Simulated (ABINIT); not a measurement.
The system is TiCo3.

```
Co Ti
1.0
     3.57100    0.00000    0.00000
     0.00000    3.57100    0.00000
     0.00000    0.00000    3.57100
Co Ti
3 1
Direct
  0.50000 0.50000 0.00000
  0.50000 0.00000 0.50000
  0.00000 0.50000 0.50000
  0.00000 0.00000 0.00000
```

Base run:

```yaml
Program: ABINIT 10.8.3 (patched build)
Functional: PBE
Potentials_or_basis: JTH PAW PBE v2.0
Cutoff: 707 eV
k_mesh: 8 × 8 × 8
Occupations: fermi-dirac, width 0.05 eV
Spin: collinear spin, ferromagnetic start
Starting_moments: "[2.0, 2.0, 2.0, 1.0] μB"
```

Its results: band gap on the k mesh none (metal or under the smearing width); pressure 2.7 GPa; net moment 1.44 μB per cell; site moments Co +0.59; Ti -0.21 μB.

Problem. After a change of settings the same cell gave: band gap on the k mesh none (metal or under the smearing width); pressure 6.3 GPa; net moment 2.42 μB per cell; site moments Co +1.06; Ti -0.40 μB. Which change was it?
A. potentials or basis from JTH PAW PBE v2.0 to PseudoDojo NC SR PBE v0.4 stringent; cutoff from 707 eV to 1415 eV; k mesh from 8 × 8 × 8 to 5 × 5 × 5
B. potentials or basis from JTH PAW PBE v2.0 to SPMS NC PBE v1.0; cutoff from 707 eV to 816 eV; k mesh from 8 × 8 × 8 to 5 × 5 × 5
C. potentials or basis from JTH PAW PBE v2.0 to SG15 NC PBE v1.2; cutoff from 707 eV to 816 eV; k mesh from 8 × 8 × 8 to 5 × 5 × 5
D. potentials or basis from JTH PAW PBE v2.0 to PseudoDojo NC SR PBE v0.5 stringent; cutoff from 707 eV to 1415 eV; k mesh from 8 × 8 × 8 to 5 × 5 × 5

Solution. C.

Caveats: small starting moments can end in a higher magnetic state in this program.

Timing: 8 timed runs behind this (PBE single point; inputs of 4 atoms) needed 1.8 to 5.2 min of wall time each (median 4.6 min), on one thread of Arm Neoverse V1 or Intel Xeon 6975P-C (Granite Rapids). Launch command: `abinit run.abi > log 2>&1`. The hosts were shared with other jobs.
